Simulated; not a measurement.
Crystal: CsMg3.

```
Cs Mg
1.0
     3.75260    0.00000    0.00000
     0.00000    4.90076    0.00000
     0.00000    0.00000    8.43452
Cs Mg
1 3
Direct
  0.50000 0.00000 0.13759
  0.50000 0.50000 0.74904
  0.00000 0.50000 0.44918
  0.00000 0.00000 0.66419
```

The cell comes from a database or a generator and needn't be the stable form of this composition.

```yaml
Program: an electronic-structure code
Task: relaxation of cell and atoms
Functional: revPBE
Potentials_or_basis: built-in PAW
Cutoff: "420 eV (not typed: the program's choice for these potentials)"
k_mesh: 5 × 5 × 3
Occupations: fermi-dirac, width 0.05 eV
Spin: no spin polarisation
```

At the start: volume 38.78 Å³/atom.

Q: How do energy, volume and symmetry change on relaxing?

A: It ends after 8 steps and the volume is 40.01 Å³/atom (+3.2 %); space group Pmm2 (No. 25, to 0.05 Å).

The path:
```csv
step,energy change (eV),largest force (eV/Å),volume (Å³)
1,0.0000,0.0864,155.12
2,-0.0259,0.0360,157.17
3,-0.0352,0.0037,159.37
4,-0.0358,0.0044,159.88
5,-0.0364,0.0203,160.97
6,-0.0368,0.0076,159.99
7,-0.0368,0.0100,160.04
8,-0.0369,0.0100,160.04
```

Final structure:
```xyz
4
Lattice="3.7068 0.0000 0.0000 0.0000 5.1602 0.0000 0.0000 0.0000 8.3670" Properties=species:S:1:pos:R:3 pbc="T T T"
Cs    1.8534    0.0000    1.1502
Mg    1.8534    2.5801    6.2590
Mg    0.0000    2.5801    3.7815
Mg    0.0000    0.0000    5.5433
```

Caveat: the plane-wave basis is chosen anew once the cell has moved, so the energies of steps on either side of that aren't comparable; the PAW data sets come from PBE, with cores solved anew for the run's functional, which leaves a small shift of forces and pressure.

Timing: the revPBE cell relaxation behind this (4 atoms in its input) needed 27 s on 2 threads of Arm Neoverse V2, with a peak memory of 0.4 GiB. Launch command: `dft run input.yaml --threads 2 --pin off --max-ram 5632MiB --backend cpu --events-out ev --progress --plain --runs-dir out`. The host was shared with other jobs. The program was a development build.
